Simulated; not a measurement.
Crystal: SnS.

```
Sn S
1.0
     0.00000    3.26514    3.26514
     3.26514    0.00000    3.26514
     3.26514    3.26514    0.00000
Sn S
1 1
Direct
  0.00000 0.00000 0.00000
  0.25000 0.25000 0.25000
```

Measurements of this composition are mostly on another form, of space group No. 62.

- Program: an electronic-structure code
- Task: single point
- Functional: PBE
- Potentials or basis: built-in PAW
- Cutoff: 420 eV (not typed: the program's choice for these potentials)
- k mesh: 7 × 7 × 7
- Occupations: fermi-dirac, width 0.05 eV
- Spin: no spin polarisation

On this cell: pressure -0.1 GPa; largest force zero by symmetry; band gap on the k mesh 0.40 eV, indirect (least direct gap 0.81 eV).

The same run follows on a disturbed copy (atoms moved at random, drawn with an rms of 0.05 Å):

```
CELL_PARAMETERS angstrom
0.00000 3.26514 3.26514
3.26514 0.00000 3.26514
3.26514 3.26514 0.00000
ATOMIC_POSITIONS crystal
Sn 0.99298 0.00172 0.99972
S 0.26190 0.24766 0.25069
```

Q: What does the disturbed cell give?

A: The energy moves by +3.4 meV/atom; pressure 0.0 GPa; largest force 0.166 eV/Å; band gap on the k mesh 0.34 eV, indirect (least direct gap 0.80 eV).

Forces on the atoms (eV/Å):
```
Sn  -0.029  0.131  0.098
S    0.029 -0.131 -0.098
```

Stress tensor (GPa, compression positive):
```
-0.02 -0.26 -0.35
-0.26 -0.03  0.05
-0.35  0.05 -0.02
```

Caveats: odd divisions of the mesh miss points on the zone boundary, where band edges often lie, so the gap on the mesh can be too wide; spin-orbit coupling is left out, which moves the levels of the heavy elements.

A k mesh can miss the band edges.

Run times: of two timed runs behind this (PBE single point; inputs of 2 atoms), the shorter took 1.4 s of wall time and the longer 9.7 s, on 2 threads of Arm Neoverse V1. Launch command: `dft run input.yaml --threads 2 --pin off --max-ram 5120MiB --backend cpu --events-out ev --progress --plain --runs-dir out`. The hosts were shared, and the program was a development build.
